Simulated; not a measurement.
Input of a run:

input.yaml

```yaml
crystal:
  lattice:
    - [3.44770319, 0.0, 0.0]
    - [0.0, 2.22836484, 2.95699915]
    - [0.0, -2.22836484, 2.95699915]
  atoms:
    - { symbol: Lu, position: [-0.004505, 0.998183, 0.999028] }
    - { symbol: Ni, position: [0.498663, 0.377281, 0.398908], spin: 1.0 }
    - { symbol: C, position: [0.502597, 0.541899, 0.836939] }
    - { symbol: C, position: [0.490518, 0.870236, 0.54322] }
hamiltonian:
  xc: pbesol
  pseudopotentials: { kind: paw }
magnetization:
  spin_polarized: true
kpoints:
  mp_grid: { grid: [8, 8, 8] }
scf:
  occupations: { method: fermi_dirac, width: 0.05 }
output:
  forces: true
  stress: true
  eigenvalues: true
  write_density: true
  write_potential: true
  elf: true
  volumetric_format: npy
```

Potentials or basis: built-in PAW.

Command:

```bash
$ dft run input.yaml --threads 2 --pin off --max-ram 5632MiB --backend cpu --events-out ev --progress --plain --runs-dir out
```

(1) Predict the absolute moment.

(2) What does it give for the largest force?

Answers

(1) 0.00 μB per cell.

(2) 2.097 eV/Å.

Caveat: spin-orbit coupling is left out, which moves the levels of the heavy elements; the PAW data sets come from PBE, with cores solved anew for the run's functional, which leaves a small shift of forces and pressure; the starting moments weren't kept.

Run time: the PBEsol single point behind this (4 atoms in its input) took 69 s on 2 threads of AMD EPYC 7R13 (Zen 3), with a peak memory of 0.91 GiB. The host was shared, and the program was a development build.
